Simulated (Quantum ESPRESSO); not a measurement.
# HgSe (Fm-3m) in Quantum ESPRESSO: equation of state

How stiff is HgSe in PBE, and what volume does it want? The cell is scaled to several volumes.

Everything below comes from runs of Quantum ESPRESSO 7.5. Logs are shortened: lines on timing, memory, paths and dates and some standing lists are left out, and cuts for length are marked.

### 1 The crystal as given

The structure is cubic, space group Fm-3m (No. 225). The conventional cell has a = 5.809 Å, b = 5.809 Å, c = 5.809 Å, α = 90.00°, β = 90.00°, γ = 90.00°. Around Hg (site symmetry m-3m) lie 6 Se at 2.90 Å. Se (site symmetry m-3m) is surrounded by 6 Hg at 2.90 Å.

Measurements of this composition are mostly on another form, of space group No. 216.

### 2 Single point, PBE, 23.04 Å³/atom

File pw.in:

```
&CONTROL
  calculation = 'scf'
  prefix = 'pwscf'
  outdir = './tmp'
  pseudo_dir = './pseudo'
  tprnfor = .true.
  tstress = .true.
  disk_io = 'nowf'
/
&SYSTEM
  ibrav = 0
  nat = 2
  ntyp = 2
  ecutwfc = 60
  ecutrho = 440
  nbnd = 20
  occupations = 'smearing'
  smearing = 'fd'
  degauss = 0.00367493
/
&ELECTRONS
  conv_thr = 4d-10
  electron_maxstep = 120
  mixing_beta = 0.5
/
ATOMIC_SPECIES
Hg   200.5920 Hg_ONCV_PBE-1.0.oncvpsp.upf
Se    78.9710 Se_pbe_v1.uspp.F.UPF
CELL_PARAMETERS angstrom
   0.0000000000    2.8453175664    2.8453175664
   2.8453175664    0.0000000000    2.8453175664
   2.8453175664    2.8453175664    0.0000000000
ATOMIC_POSITIONS crystal
Hg     0.0000000000    0.0000000000    0.0000000000
Se     0.5000000000    0.5000000000    0.5000000000
K_POINTS automatic
8 8 8 0 0 0
```

Potentials or basis: SSSP 1.3 efficiency PBE.

On the command line:

```bash
OMP_NUM_THREADS=1 pw.x -in pw.in > pw.out
```

pw.out:

```text
This program is part of the open-source Quantum ESPRESSO suite
     for quantum simulation of materials; please cite
[... 9 lines left out ...]
     --------------------
     sticks:   dense  smooth     PW     G-vecs:    dense   smooth      PW
     Sum        1759     955    295                48455    19579    3215

     Using Slab Decomposition

     bravais-lattice index     =            0
     lattice parameter (alat)  =       7.6040  a.u.
     unit-cell volume          =     310.8986 (a.u.)^3
     number of atoms/cell      =            2
     number of atomic types    =            2
     number of electrons       =        26.00
     number of Kohn-Sham states=           20
     kinetic-energy cutoff     =      60.0000  Ry
     charge density cutoff     =     440.0000  Ry
     scf convergence threshold =      4.0E-10
     mixing beta               =       0.5000
     number of iterations used =            8  plain     mixing
     Exchange-correlation= SLA  PW   PBE  PBE
                           (   1   4   3   4   0   0   0)

     celldm(1)=   7.604044  celldm(2)=   0.000000  celldm(3)=   0.000000
     celldm(4)=   0.000000  celldm(5)=   0.000000  celldm(6)=   0.000000

     crystal axes: (cart. coord. in units of alat)
               a(1) = (   0.000000   0.707107   0.707107 )
               a(2) = (   0.707107   0.000000   0.707107 )
               a(3) = (   0.707107   0.707107   0.000000 )

     reciprocal axes: (cart. coord. in units 2 pi/alat)
               b(1) = ( -0.707107  0.707107  0.707107 )
               b(2) = (  0.707107 -0.707107  0.707107 )
               b(3) = (  0.707107  0.707107 -0.707107 )

     PseudoPot. # 1 for Hg read from file:
     Hg_ONCV_PBE-1.0.oncvpsp.upf
     Pseudo is Norm-conserving, Zval = 20.0
     Generated using ONCVPSP code by D. R. Hamann
     Using radial grid of 1262 points,  8 beta functions with:
                l(1) =   0
                l(2) =   0
                l(3) =   1
                l(4) =   1
                l(5) =   2
                l(6) =   2
                l(7) =   3
                l(8) =   3

     PseudoPot. # 2 for Se read from file:
     Se_pbe_v1.uspp.F.UPF
     Pseudo is Ultrasoft + core correction, Zval =  6.0
     Generated by new atomic code, or converted to UPF format
     Using radial grid of  877 points,  6 beta functions with:
                l(1) =   0
                l(2) =   0
                l(3) =   1
                l(4) =   1
                l(5) =   2
                l(6) =   2
     Q(r) pseudized with  8 coefficients,  rinner =    1.300   1.300   1.300
                                                       1.300   1.300

     atomic species   valence    mass     pseudopotential
     Hg               20.00   200.59200     Hg( 1.00)
     Se                6.00    78.97100     Se( 1.00)

     48 Sym. Ops., with inversion, found

   Cartesian axes

     site n.     atom                  positions (alat units)
         1        Hg     tau(   1) = (   0.0000000   0.0000000   0.0000000  )
         2        Se     tau(   2) = (   0.7071068   0.7071068   0.7071068  )

     number of k points=    29  Fermi-Dirac smearing, width (Ry)=  0.0037
                       cart. coord. in units 2pi/alat
        k(    1) = (   0.0000000   0.0000000   0.0000000), wk =   0.0039062
        k(    2) = (   0.0883883   0.0883883  -0.0883883), wk =   0.0312500
        k(    3) = (   0.1767767   0.1767767  -0.1767767), wk =   0.0312500
        k(    4) = (   0.2651650   0.2651650  -0.2651650), wk =   0.0312500
        k(    5) = (  -0.3535534  -0.3535534   0.3535534), wk =   0.0156250
        k(    6) = (   0.1767767   0.0000000   0.0000000), wk =   0.0234375
[... 21 lines left out ...]
        k(   28) = (  -0.7071068   0.1767767  -0.0000000), wk =   0.0468750
        k(   29) = (  -0.7071068   0.3535534   0.0000000), wk =   0.0234375

     Dense  grid:    48455 G-vectors     FFT dimensions: (  54,  54,  54)

     Smooth grid:    19579 G-vectors     FFT dimensions: (  40,  40,  40)

     Initial potential from superposition of free atoms

     starting charge      25.9999, renormalised to      26.0000
     Starting wfcs are   14 randomized atomic wfcs +    6 random wfcs

     Self-consistent Calculation

     iteration #  1     ecut=    60.00 Ry     beta= 0.50
     Davidson diagonalization with overlap
     ethr =  1.00E-02,  avg # of iterations =  6.2

     Threshold (ethr) on eigenvalues was too large:
     Diagonalizing with lowered threshold

     Davidson diagonalization with overlap
     ethr =  2.92E-04,  avg # of iterations =  4.2

     total energy              =    -353.72682666 Ry
     estimated scf accuracy    <       0.07399189 Ry

     iteration #  2     ecut=    60.00 Ry     beta= 0.50
     Davidson diagonalization with overlap
     ethr =  2.85E-04,  avg # of iterations =  2.3
[... 43 lines left out ...]
     total energy              =    -353.75082762 Ry
     estimated scf accuracy    <          2.8E-09 Ry

     iteration #  9     ecut=    60.00 Ry     beta= 0.50
     Davidson diagonalization with overlap
     ethr =  1.09E-11,  avg # of iterations =  2.0

     End of self-consistent calculation

          k = 0.0000 0.0000 0.0000 (  2421 PWs)   bands (ev):

  -104.0469 -52.3721 -52.3721 -52.3721  -3.0477   4.0988   4.0988   4.1188
     4.1188   4.1188   9.3967   9.5174   9.5174   9.5174  19.8802  19.8802
    19.8802  20.4094  20.5187  20.5187

          k = 0.0884 0.0884-0.0884 (  2457 PWs)   bands (ev):

  -104.0469 -52.3723 -52.3721 -52.3721  -2.9184   4.0130   4.0130   4.0838
     4.1567   4.1567   7.7131   9.6972   9.6972  11.2427  18.0290  18.9791
    18.9791  20.1694  20.5487  20.5487
[... 13 lines left out ...]
          k =-0.3536-0.3536 0.3536 (  2452 PWs)   bands (ev):

  -104.0469 -52.3733 -52.3723 -52.3723  -1.9528   3.2596   3.5694   3.5694
     4.4017   4.4017   5.3683  10.8527  10.8527  13.3890  15.3447  15.7126
    15.7126  22.2366  23.0786  23.0786

          k = 0.1768 0.0000 0.0000 (  2461 PWs)   bands (ev):

  -104.0469 -52.3723 -52.3722 -52.3722  -2.8813   3.8971   4.0855   4.1208
     4.1501   4.1501   7.8475   9.3630   9.3630  11.8260  17.5646  18.5517
    19.0900  19.0900  22.1305  22.1305

          k = 0.2652 0.0884-0.0884 (  2449 PWs)   bands (ev):

  -104.0469 -52.3726 -52.3722 -52.3722  -2.6241   3.7093   4.0055   4.0244
     4.2059   4.2630   6.8193   9.3983   9.6895  12.8803  15.9751  17.6051
    18.4616  19.5390  21.8944  22.4130
[... 19 lines left out ...]
          k =-0.0884-0.2652 0.2652 (  2449 PWs)   bands (ev):

  -104.0469 -52.3729 -52.3724 -52.3722  -2.3662   3.6507   3.6876   3.9692
     4.2668   4.3511   6.0917   9.1412  10.7268  13.6919  15.1606  16.5790
    17.3970  20.7878  21.4394  23.0594

          k = 0.0000-0.1768 0.1768 (  2449 PWs)   bands (ev):

  -104.0469 -52.3725 -52.3722 -52.3721  -2.7223   3.8518   3.9067   4.0573
     4.1816   4.2458   6.9873   9.1860  10.2567  12.4534  16.8627  17.7174
    17.8145  20.1497  21.3429  21.7339

          k = 0.3536 0.0000 0.0000 (  2429 PWs)   bands (ev):

  -104.0469 -52.3727 -52.3723 -52.3723  -2.5033   3.6458   4.0058   4.1744
     4.2552   4.2552   7.1492   8.9054   8.9054  12.1996  16.5183  17.5180
    19.1608  19.1608  23.9624  24.3200

          k = 0.4419 0.0884-0.0884 (  2437 PWs)   bands (ev):

  -104.0469 -52.3729 -52.3725 -52.3724  -2.2672   3.7127   3.9599   4.0619
     4.3317   4.3846   6.4422   8.8666   8.9498  11.3181  16.8323  17.5726
    18.9858  19.9389  24.1123  24.1868
[... 7 lines left out ...]
          k =-0.0884-0.4419 0.4419 (  2436 PWs)   bands (ev):

  -104.0469 -52.3731 -52.3727 -52.3724  -1.9699   3.6120   3.7125   4.0277
     4.4017   4.4718   5.7095   7.9495  10.0029  12.4986  15.8785  17.2800
    18.1760  21.5800  22.1426  23.9291

          k = 0.0000-0.3536 0.3536 (  2437 PWs)   bands (ev):

  -104.0469 -52.3730 -52.3726 -52.3723  -2.1119   3.5160   3.6473   4.0223
     4.3244   4.4430   6.0043   8.1102  10.6532  13.6143  15.1276  16.5754
    17.5050  21.0846  23.5449  23.6256

          k = 0.5303-0.0000 0.0000 (  2438 PWs)   bands (ev):

  -104.0469 -52.3731 -52.3725 -52.3725  -2.2020   3.9269   4.0890   4.2286
     4.4145   4.4145   6.7656   8.3458   8.3458   9.6008  16.9367  18.9832
    20.1532  20.1532  24.8150  25.7238

          k =-0.0884-0.6187 0.6187 (  2438 PWs)   bands (ev):

  -104.0469 -52.3732 -52.3726 -52.3726  -2.0941   3.9112   4.1316   4.3359
     4.4761   4.6804   6.2748   7.4372   8.4288   9.8694  16.8887  19.3024
    20.0266  20.7108  24.5002  25.5210

          k = 0.0000-0.5303 0.5303 (  2430 PWs)   bands (ev):

  -104.0469 -52.3731 -52.3728 -52.3725  -1.9985   3.8596   3.9175   4.2308
     4.4537   4.6936   6.1969   6.7660   9.0734  11.1347  16.8538  18.8491
    18.9397  20.4102  22.9302  25.8381

          k =-0.7071 0.0000 0.0000 (  2450 PWs)   bands (ev):

  -104.0469 -52.3733 -52.3726 -52.3726  -2.1144   3.8944   4.2512   4.5030
     4.5030   5.0389   6.0456   8.0844   8.0844   8.4309  16.7508  20.1652
    20.9502  20.9502  25.3963  25.9584

          k = 0.3536 0.1768 0.0000 (  2440 PWs)   bands (ev):

  -104.0469 -52.3728 -52.3724 -52.3723  -2.3711   3.6054   3.8896   4.0038
     4.2727   4.3601   6.4214   8.6862  10.0607  12.8706  15.7286  17.3202
    17.8905  20.0374  23.3207  23.4251

          k =-0.2652-0.4419 0.6187 (  2438 PWs)   bands (ev):

  -104.0469 -52.3731 -52.3726 -52.3724  -2.0905   3.6015   3.7316   3.9617
     4.3552   4.4379   5.8432   8.5445   9.9014  12.9177  15.3618  17.4775
    17.7399  20.9059  23.3895  23.8085
[... 13 lines left out ...]
          k =-0.0884-0.4419 0.6187 (  2430 PWs)   bands (ev):

  -104.0469 -52.3731 -52.3728 -52.3725  -1.9941   3.7779   3.9629   4.1095
     4.4656   4.6634   5.9946   7.5342   8.3117  12.1216  16.5254  17.8130
    18.7435  21.4765  23.1382  25.2008

          k = 0.0000-0.3536 0.5303 (  2436 PWs)   bands (ev):

  -104.0469 -52.3730 -52.3728 -52.3725  -1.9826   3.6603   3.8673   4.0533
     4.4281   4.5615   6.0097   7.4700   9.0352  12.9056  15.6848  17.8894
    18.1653  21.8990  22.0861  25.2172

          k =-0.7071 0.1768-0.0000 (  2434 PWs)   bands (ev):

  -104.0469 -52.3732 -52.3727 -52.3726  -2.0470   3.9297   4.0221   4.3172
     4.5031   4.9304   6.4294   6.9222   7.8305  10.7125  17.0456  18.7599
    19.4109  21.5314  24.0698  25.3545

          k =-0.7071 0.3536 0.0000 (  2468 PWs)   bands (ev):

  -104.0469 -52.3729 -52.3729 -52.3726  -1.9756   3.7458   4.0639   4.0639
     4.5031   4.8660   6.6126   7.1785   7.1785  12.7897  16.3636  18.0154
    18.0154  22.8091  22.8091  25.3140

     the Fermi energy is    10.7198 ev

!    total energy              =    -353.75082762 Ry
     estimated scf accuracy    <          8.6E-11 Ry
     smearing contrib. (-TS)   =      -0.00079139 Ry
     internal energy E=F+TS    =    -353.75003624 Ry

     The total energy is F=E-TS. E is the sum of the following terms:
     one-electron contribution =    -182.68518815 Ry
     hartree contribution      =      96.33387289 Ry
     xc contribution           =     -57.18949495 Ry
     ewald contribution        =    -210.20922603 Ry

     convergence has been achieved in   9 iterations

     Forces acting on atoms (cartesian axes, Ry/au):

     atom    1 type  1   force =     0.00000000    0.00000000    0.00000000
     atom    2 type  2   force =     0.00000000    0.00000000    0.00000000

     Total force =     0.000000     Total SCF correction =     0.000000

     Computing stress (Cartesian axis) and pressure

          total   stress  (Ry/bohr**3)                   (kbar)     P=       33.68
   0.00022899   0.00000000   0.00000000           33.68        0.00        0.00
   0.00000000   0.00022899   0.00000000            0.00       33.68        0.00
   0.00000000   0.00000000   0.00022899            0.00        0.00       33.68

=------------------------------------------------------------------------------=
   JOB DONE.
=------------------------------------------------------------------------------=
```

It took 55 s on 1 thread of Intel Xeon Platinum 8259CL at 2.50GHz (Skylake/Cascade Lake), shared host; peak memory 0.26 GiB.

Results:

```
Free energy            : -4813.0252 eV
Pressure               : 3.4 GPa
Band gap on the k mesh : none (metal or under the smearing width)
```

### 3 Single point, PBE, 23.53 Å³/atom

Edit pw.in of step 2 so:

```diff
@@ -29,5 +29,5 @@
 CELL_PARAMETERS angstrom
-   0.0000000000    2.8453175664    2.8453175664
-   2.8453175664    0.0000000000    2.8453175664
-   2.8453175664    2.8453175664    0.0000000000
+   0.0000000000    2.8653556743    2.8653556743
+   2.8653556743    0.0000000000    2.8653556743
+   2.8653556743    2.8653556743    0.0000000000
 ATOMIC_POSITIONS crystal
```

Potentials or basis: SSSP 1.3 efficiency PBE.

On the command line:

```bash
OMP_NUM_THREADS=1 pw.x -in pw.in > pw.out
```

Run time: 51 s. Hardware: 1 thread of Intel Xeon Platinum 8259CL at 2.50GHz (Skylake/Cascade Lake), shared host; peak memory 0.26 GiB.

The run converged. Its results:

```yaml
Free_energy: -4813.0415 eV
Pressure: 1.9 GPa
Band_gap_on_the_k_mesh: none (metal or under the smearing width)
```

(Continued in part 2 of 2.)
